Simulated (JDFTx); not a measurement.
# LaP under changes of volume

One of the cells (27.339 Å³/atom); the others are scaled copies at fixed shape and fractional positions:

```
CELL_PARAMETERS angstrom
0.00000 3.01250 3.01250
3.01250 0.00000 3.01250
3.01250 3.01250 0.00000
ATOMIC_POSITIONS crystal
La 0.00000 0.00000 0.00000
P 0.50000 0.50000 0.50000
```

* Program: JDFTx 1.7.0 (patched build)
* Functional: r2SCAN
* Potentials or basis: SG15-PBE-1.2 with smoothed tails
* Cutoff: 1088 eV
* Density cutoff: 8708 eV
* k mesh: 6 × 6 × 6
* Occupations: fermi-dirac, width 0.05 eV
* Spin: no spin polarisation

| volume (Å³/atom) | energy over the lowest point (meV/atom) | pressure (GPa) |
| --- | --- | --- |
| 25.699 | 48.37 | 7.5 |
| 26.245 | 26.51 | 5.3 |
| 26.792 | 11.61 | 3.4 |
| 27.339 | 2.97 | 1.7 |
| 27.886 | 0.00 | 0.1 |
| 28.432 | ? | ? |
| 28.979 | 8.90 | -2.6 |

Task: What does the run at 28.432 Å³/atom give?

Result: Energy over the lowest point 2.14 meV/atom; pressure -1.3 GPa.

Worked out: A Birch-Murnaghan fit of order 3 (a polynomial in V^(-2/3)) to the other rows has its minimum at 27.92 Å³/atom with B0 = V·E''(V) = 76 GPa and B' = 4.2. It gives 2.14 meV/atom at 28.432 Å³/atom, against the run's 2.14, and -dE/dV = -1.3 GPa, against -1.3.

Energies are extrapolated to zero smearing.

Caveats: the potentials were made for another functional, which shifts forces and pressure.

Time and hardware: 7 timed runs behind this (r2SCAN equation of state; inputs of 2 atoms) took 2 to 2.5 min of wall time each (median 2.3 min), on 2 threads of Intel Xeon 6975P-C (Granite Rapids). Launch command: `jdftx -c 2 -i LaP.in -o LaP.out`. The hosts were shared, so the times are rough.
